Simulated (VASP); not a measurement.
**TiAs under changes of volume**

One of the cells (18.017 Å³/atom); the others are scaled copies at fixed shape and fractional positions:

```
As Ti
1.0
     3.70456    0.00000    0.00000
    -1.85228    3.20824    0.00000
     0.00000    0.00000    6.06356
As Ti
2 2
Direct
  0.33333 0.66667 0.25000
  0.66667 0.33333 0.75000
  0.00000 0.00000 0.00000
  0.00000 0.00000 0.50000
```

The cell is a database's computed one.

| Item | Value |
| --- | --- |
| Program | VASP 6.6.1 |
| Functional | PBE |
| Potentials or basis | VASP PAW PBE potentials, release 64 (As, Ti_sv) |
| Cutoff | 520 eV |
| k mesh | 8 × 8 × 5 |
| Occupations | fermi-dirac, width 0.05 eV |
| Spin | no spin polarisation |

| volume (Å³/atom) | energy over the lowest point (meV/atom) | pressure (GPa) |
| --- | --- | --- |
| 16.603 | 36.01 | 10.0 |
| 16.957 | 17.61 | 6.8 |
| 17.310 | 5.90 | 3.9 |
| 18.017 | 0.00 | -1.0 |
| 18.370 | ? | ? |
| 18.723 | 13.73 | -5.0 |

Problem. What does the run at 18.370 Å³/atom give?

Solution. Energy over the lowest point 4.66 meV/atom; pressure -3.2 GPa.

Worked out: A Birch-Murnaghan fit of order 3 (a polynomial in V^(-2/3)) to the other rows has its minimum at 17.86 Å³/atom with B0 = V·E''(V) = 118 GPa and B' = 4.2 at fixed shape and positions, which overstates the stiffness. It gives 4.65 meV/atom at 18.370 Å³/atom, against the run's 4.66, and -dE/dV = -3.2 GPa, against -3.2.

Energies are extrapolated to zero smearing.

Cost: 6 timed runs behind this (PBE equation of state; inputs of 4 atoms) took 48 to 61 s of wall time each (median 51 s), on one MPI rank of Intel Xeon Platinum 8488C (Sapphire Rapids). Launch command: `mpirun -np 1 vasp_std > vasp.out`. The hosts were shared with other jobs.
